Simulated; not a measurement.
The cell is the one relaxed in the Materials Project (mp-2583), not relaxed further here; entries there can be hypothetical.

Input and log of a run on TiRh: DFT, r2SCAN, all-electron LAPW, scalar-relativistic.

```yaml
crystal:
  lattice:
    - [2.9406087671, 0.0, 0.0]
    - [0.0, 2.9406087671, 0.0]
    - [0.0, 0.0, 3.41097137]
  atoms:
    - { symbol: Ti, position: [0.5, 0.5, 0.5] }
    - { symbol: Rh, position: [0.0, 0.0, 0.0] }
kpoints:
  mp_grid: { grid: [14, 14, 12] }
  band_path:
    path:
      - [0.0, 0.0, 0.0]
      - [0.0, 0.5, 0.0]
      - [0.5, 0.5, 0.0]
      - [0.0, 0.0, 0.0]
      - [0.0, 0.0, 0.5]
      - [0.0, 0.5, 0.5]
      - [0.5, 0.5, 0.5]
      - [0.0, 0.0, 0.5]
      - [0.0, 0.5, 0.0]
    npoints: 8
scf:
  occupations: { method: fermi_dirac, width: 0.05 }
hamiltonian:
  xc: r2scan
  pseudopotentials: { kind: all_electron, lapw: { basis_error: 0.00025 } }
output:
  forces: true
  stress: true
  eigenvalues: true
  populations: true
  dos: { projected: true, de: 0.2, e_range: [-14, 8] }
```

What the program printed:

```
Ti: projections on atomic orbitals take those of the free atom 1s2 2s2 2p6 3s2 3p6 3d2 4s2, of charge +0.00 (hamiltonian.pseudopotentials.projection_atoms)
Rh: projections on atomic orbitals take those of the free atom 1s2 2s2 2p6 3s2 3p6 3d10 4s2 4p6 4d8 5s1, of charge +0.00 (hamiltonian.pseudopotentials.projection_atoms)
LAPW: plane waves up to 8.958 Å⁻¹, error target 2.5e-4 eV per atom; small_component_spin mean_spin; Ti in spheres of 1.321 Å, 12 of its electrons in bands, Dirac shells []; Rh in spheres of 1.368 Å, 27 of its electrons in bands, Dirac shells []
Engine: dft
Pseudopotentials: kind: all_electron
Pseudopotential: Ti, LAPW, valence charge 12, Koelling and Harmon's equation, gaussian nucleus
Pseudopotential: Rh, LAPW, valence charge 27, Koelling and Harmon's equation, gaussian nucleus
Functional definition: r2SCAN
  parameter k0 = 0.174
  parameter k1 = 0.065
  parameter a1 = 4.9479
  exchange = r2scan_x(k0 = k0, k1 = k1, a1 = a1)
  correlation = r2scan_c
Crystal: 2 atoms, lattice volume = 29.495 Å³
Basis set: ecut = 305.7393517768647 eV, 361 PW (Γ), exchange–correlation at level 3
Bands: 24, of which v1, the nominal top of the filled ones, is band 20 counted from 1 (19 counted from 0)
Symmetry: 16 space group operations
Space group: P4/mmm (ITA 123), of the structure as read, at distance tolerance 3.1e-5 Å
k-points: 252 of 2352
Non-local potential: Ti, projectors of the file, none
Non-local potential: Rh, projectors of the file, none
Initial density: superposition of atomic densities (chi_scale 0.1, normalization cell, long waves kept (reshape's long-wave potential 0.00 eV rms))
Initial wavefunctions: plane waves of lowest kinetic energy (no species holds an atomic orbital)
Functional: x = r2scan, c = r2scan; τ floored in thin density (d = 2e-4 eV/Å³)
iter 1 solved again at ethr=9.21e-4 eV; its pass at ethr=1.00e-1 eV (dr2=3.59e-1 eV) is discarded
SCF iter   1: F=—  HF=-153446.848717 eV  |F-HF|=—  |Δ(HF+E_count)|=         —  Δρ=4.00e-2  dr2=3.61e-1  dr2_τ=1.69e0  ethr=9.21e-4  ⟨swp⟩=2.2  Hψ=41016  notcnv=0
preconditioner: auto → Kerker (q_TF=auto, 2.858 Å⁻¹)  [metal: Δε(μ)=0.002 eV  Ē_g=5.231 eV  σ=0.050 eV  W_gap=0.01  n_scr=14 (ndim 8)  ℏωp=24.7 eV  f_vac=0.000  D(μ)=2.38/eV (n_scr^D=28)]
SCF iter   2: F=—  HF=-153446.837198 eV  |F-HF|=—  |Δ(HF+E_count)|=   1.15e-2  Δρ=5.90e-2  dr2=1.95e0  dr2_τ=7.85e0  ethr=9.21e-4  ⟨swp⟩=3.0  Hψ=19730  notcnv=0
SCF iter   3: F=—  HF=-153446.116529 eV  |F-HF|=—  |Δ(HF+E_count)|=   7.21e-1  Δρ=1.57e-2  dr2=7.48e-2  dr2_τ=1.49e-1  ethr=9.21e-4  ⟨swp⟩=2.3  Hψ=17981  notcnv=0
SCF iter   4: F=—  HF=-153446.101805 eV  |F-HF|=—  |Δ(HF+E_count)|=   1.47e-2  Δρ=9.50e-3  dr2=2.96e-2  dr2_τ=4.84e-2  ethr=1.92e-4  ⟨swp⟩=2.0  Hψ=18665  notcnv=0
iter 5 solved again at ethr=6.28e-6 eV; its pass at ethr=7.60e-5 eV (dr2=2.45e-3 eV) is discarded
SCF iter   5: F=—  HF=-153446.115681 eV  |F-HF|=—  |Δ(HF+E_count)|=         —  Δρ=3.18e-3  dr2=2.45e-3  dr2_τ=3.14e-3  ethr=6.28e-6  ⟨swp⟩=2.0  Hψ=30553  notcnv=0
the basis was enlarged: its passes take 7.1 MiB over the memory plan, 1 of 1 planned eigensolver slots
SCF iter   6: F=—  HF=-153446.117627 eV  |F-HF|=—  |Δ(HF+E_count)|=   1.95e-3  Δρ=1.48e-3  dr2=6.85e-4  dr2_τ=7.71e-3  ethr=6.27e-6  ⟨swp⟩=2.0  Hψ=18218  notcnv=0
SCF iter   7: F=—  HF=-153446.117482 eV  |F-HF|=—  |Δ(HF+E_count)|=   1.45e-4  Δρ=9.12e-4  dr2=4.83e-4  dr2_τ=1.15e-4  ethr=1.76e-6  ⟨swp⟩=2.1  Hψ=18234  notcnv=0
SCF iter   8: F=—  HF=-153446.117408 eV  |F-HF|=—  |Δ(HF+E_count)|=   7.39e-5  Δρ=4.65e-4  dr2=1.26e-4  dr2_τ=3.62e-5  ethr=1.24e-6  ⟨swp⟩=2.0  Hψ=17951  notcnv=0
SCF iter   9: F=—  HF=-153446.117379 eV  |F-HF|=—  |Δ(HF+E_count)|=   2.91e-5  Δρ=8.71e-5  dr2=4.35e-6  dr2_τ=6.55e-7  ethr=3.23e-7  ⟨swp⟩=2.0  Hψ=18200  notcnv=0
SCF iter  10: F=—  HF=-153446.117379 eV  |F-HF|=—  |Δ(HF+E_count)|=   5.54e-7  Δρ=2.45e-5  dr2=2.86e-7  dr2_τ=6.53e-8  ethr=1.12e-8  ⟨swp⟩=2.0  Hψ=18202  notcnv=0
SCF iter  11: F=-153446.117379 eV  HF=-153446.117379 eV  |F-HF|=2.40e-8  |Δ(HF+E_count)|=   1.85e-8  Δρ=5.03e-6  dr2=1.32e-8  dr2_τ=6.69e-9  ethr=7.32e-10  ⟨swp⟩=2.1  Hψ=18230  notcnv=0
SCF 1 converged in 11 iterations: F = -153446.117379 eV  dr2 = 1.32e-8
the search or the solves at the SCF's close seem to have found levels that the self-consistency loop had missed (the run counts 1). By its estimate they hold under 1e-12 electrons; where the run keeps them, the occupations were computed again with them
NSCF: frozen V_eff on 65 k-points
SCF converged after 11 iterations
Free energy (F): -153446.117379 eV
Harris-Foulkes:  -153446.117379 eV  (|F-HF|=2.40e-8)
Internal energy: -153446.095120 eV  (E = F + TS)
E sigma→0 (E₀):  -153446.106249 eV
Entropy (-TS):   -0.022259 eV (-11.129 meV/atom)
Fermi energy:    19.972072 eV
--- Per-component energies (eV) ---
  E_band       = -3046.337138
  E_kinetic    = 159094.143740
  E_xc         = -4954.440615
  E_electrostatic = -307585.798245  (all electrons and nuclei)
  E_smearing   = -0.022259  (= −TS)
  E_closure    = 0.000000  (closes the sum)
  Σ components = -153446.117379   (vs F -153446.117379, Δ=0.00e0)
  Basis errors (estimates in eV, not in F): energy 9.8e-5 per atom: plane waves 8.5e-5 (4.4e-5 summed), levels above the bands 5.0e-23, relativity 2.2e-7, radial functions 1.3e-5, core shells 4.4e-7; eigenvalues (radial functions only) 5.1e-7; not estimated: angular momenta, meshes, grids; target (lapw.basis_error) 2.5e-4; muffin-tin radii Ti 1.321 Å, Rh 1.368 Å
--- Forces (eV/Å), atoms counted from 1 ---
  atom   1  Ti    -0.00000000    -0.00000000     0.00000000
  atom   2  Rh    -0.00000000     0.00000000     0.00000000
  max |Σ_I F_I| component: 2.17e-30 eV/Å
--- Stress (GPa, compression-positive) ---
       -0.054989       0.000000       0.000000
        0.000000      -0.054989       0.000000
        0.000000       0.000000      -1.139916
  P = ⅓ Tr σ = -0.4166 GPa (-4.166 kbar)
--- Band table (eV; the first three rows and the last of 252) ---
  k-point 0: bands = ["-280.0689", "-280.0614", "-280.0614", "-280.0578", "-280.0472", "-61.2079", "-39.9181", "-28.2769", "-28.2202", "-28.2202", "-15.0484", "-14.9203", "-14.9203", "12.0994", "14.4427", "14.6512", "17.3800", "17.3800", "18.2496", "20.2340", "21.4114", "22.7062", "22.7841", "22.7841"]
  k-point 1: bands = ["-280.0689", "-280.0614", "-280.0614", "-280.0578", "-280.0472", "-61.2077", "-39.9180", "-28.2784", "-28.2199", "-28.2199", "-15.0554", "-14.9206", "-14.9206", "12.2172", "14.5101", "14.6974", "17.3924", "17.3924", "18.2700", "20.1405", "21.3754", "22.6363", "22.6363", "22.6717"]
  k-point 2: bands = ["-280.0689", "-280.0614", "-280.0614", "-280.0578", "-280.0472", "-61.2074", "-39.9177", "-28.2823", "-28.2191", "-28.2191", "-15.0744", "-14.9215", "-14.9215", "12.5599", "14.7016", "14.8306", "17.4291", "17.4291", "18.3275", "19.8801", "21.2451", "22.2608", "22.2608", "22.5762"]
  k-point 251: bands = ["-280.0689", "-280.0614", "-280.0614", "-280.0578", "-280.0472", "-61.1794", "-39.8407", "-28.3712", "-28.3712", "-28.2717", "-15.2183", "-15.2183", "-15.0754", "15.2967", "15.8597", "15.8597", "17.7521", "18.3930", "18.3930", "18.8443", "19.7574", "22.3944", "23.1157", "29.2967"]
--- Löwdin populations: 2 sites ---
  site symbol       q [e]
     0     Ti     21.5972
     1     Rh     45.1732
  spilling = 0.003428 (of n_electrons = 67.000000)
```

Spin polarisation is left out, and whether a magnetic state lies lower isn't shown here.

Time and hardware: the run behind this (2 atoms in its input) took 1.7 min of wall time on one thread (processor not recorded). The program was a development build.
